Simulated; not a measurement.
LaCo5:

```xyz
6
Lattice="5.1090 0.0000 0.0000 -2.5545 4.4245 0.0000 0.0000 0.0000 3.9700" Properties=species:S:1:pos:R:3 pbc="T T T"
La    0.0000    0.0000    0.0000
Co   -1.2772    2.2123    1.9850
Co    1.2772    2.2123    1.9850
Co    2.5545    0.0000    1.9850
Co    2.5545    1.4748    0.0000
Co    0.0000    2.9497    0.0000
```

```yaml
Program: an electronic-structure code
Task: single point
Functional: PBE
Potentials_or_basis: built-in PAW
Cutoff: "420 eV (not typed: the program's choice for these potentials)"
k_mesh: 6 × 6 × 7
Occupations: fermi-dirac, width 0.05 eV
Spin: collinear spin, ferromagnetic start
Starting_moments: "[0.0, 2.0, 2.0, 2.0, 2.0, 2.0] μB"
```

On this cell: pressure -3.3 GPa; largest force under 0.003 eV/Å; net moment 7.10 μB per cell; site moments La -0.19; Co +1.57, +1.59 μB; band gap on the k mesh none (metal or under the smearing width).

The same run follows on a disturbed copy (atoms moved at random, drawn with an rms of 0.05 Å):

```
La Co
1.0
     5.10900    0.00000    0.00000
    -2.55450    4.42452    0.00000
     0.00000    0.00000    3.97000
La Co
1 5
Direct
  0.99893 0.99437 0.00436
  0.98407 0.49096 0.49815
  0.50036 0.49850 0.49541
  0.50654 0.99684 0.51284
  0.67126 0.33739 0.99800
  0.33681 0.66913 0.00716
```

Q: What does the disturbed cell give?

A: The energy (extrapolated to zero smearing) moves by +4.9 meV/atom; pressure -3.0 GPa; largest force 0.463 eV/Å; net moment 7.09 μB per cell; site moments La -0.18; Co +1.57, +1.58, +1.60 μB; band gap on the k mesh none (metal or under the smearing width).

Forces in eV/Å, atoms in the order of the input:
```
La   0.071  0.197 -0.028
Co   0.431  0.142  0.093
Co  -0.192 -0.004  0.165
Co  -0.193 -0.152 -0.221
Co  -0.066 -0.093  0.030
Co  -0.051 -0.090 -0.039
```

Stress tensor (GPa, compression positive):
```
-3.10 -0.03 -0.03
-0.03 -3.02 -0.01
-0.03 -0.01 -2.94
```

Of two timed runs behind this (PBE single point; inputs of 6 atoms), the shorter took 18 s of wall time and the longer 2.4 min, on 2 threads of Arm Neoverse V2. Launch command: `dft run input.yaml --threads 2 --pin off --max-ram 5120MiB --backend cpu --events-out ev --progress --plain --runs-dir out`. The hosts were shared with other jobs. The program was a development build.
